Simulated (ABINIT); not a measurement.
Crystal: CuF2.

```
Cu F
1.0
     3.74701    0.00000    0.00000
     0.00000    3.74701    0.00000
     0.00000    0.00000    3.60731
Cu F
1 2
Cartesian
  0.0000 0.0000 0.0000
  0.0000 1.8735 0.0000
  1.8735 0.0000 0.0000
```

The cell comes from a database or a generator and needn't be the stable form of this composition.

| Quantity | Value |
| --- | --- |
| Program | ABINIT 10.8.3 (patched build) |
| Task | relaxation of cell and atoms |
| Functional | PBEsol |
| Potentials or basis | PseudoDojo NC SR PBEsol v0.4.1 standard |
| Cutoff | 1252 eV |
| k mesh | 5 × 5 × 5 |
| Occupations | fermi-dirac, width 0.05 eV |
| Spin | no spin polarisation |

At the start: pressure -3.2 GPa; volume 16.88 Å³/atom.

How do energy, volume and symmetry change on relaxing?

Over 10 steps the energy falls by 8.3 meV/atom and the volume is 15.17 Å³/atom (-10.1 %); space group P4/mmm (No. 123, to 0.05 Å).

Step by step:
| step | energy change (eV) | largest force (eV/Å) | pressure (GPa) | volume (Å³) |
| --- | --- | --- | --- | --- |
| 1 | 0.0000 | 0.0000 | -3.22 | 50.65 |
| 2 | -0.0125 | 0.0000 | -2.24 | 50.15 |
| 3 | -0.0230 | 0.0000 | 0.14 | 49.07 |
| 4 | -0.0231 | 0.0000 | -0.04 | 49.14 |
| 5 | -0.0231 | 0.0000 | -0.04 | 49.14 |
| 6 | -0.0237 | 0.0000 | 0.37 | 47.49 |
| 7 | -0.0242 | 0.0000 | 0.53 | 45.98 |
| 8 | -0.0247 | 0.0000 | 0.33 | 45.23 |
| 9 | -0.0248 | 0.0000 | -0.05 | 45.66 |
| 10 | -0.0248 | 0.0000 | 0.00 | 45.51 |

Final structure:
```
Cu F
1.0
     3.69040    0.00000    0.00000
     0.00000    3.69040    0.00000
     0.00000    0.00000    3.34176
Cu F
1 2
Cartesian
  0.0000 0.0000 0.0000
  0.0000 1.8452 0.0000
  1.8452 0.0000 0.0000
```

Caveat: an odd number of electrons without spin polarisation forces a metal; a magnetic or distorted state may lie lower; the run has no spin polarisation.

Timing: the PBEsol cell relaxation behind this (3 atoms in its input) took 13 min on one thread of Arm Neoverse V2. The command was `abinit run.abi > log 2>&1`. The host was shared with other jobs.
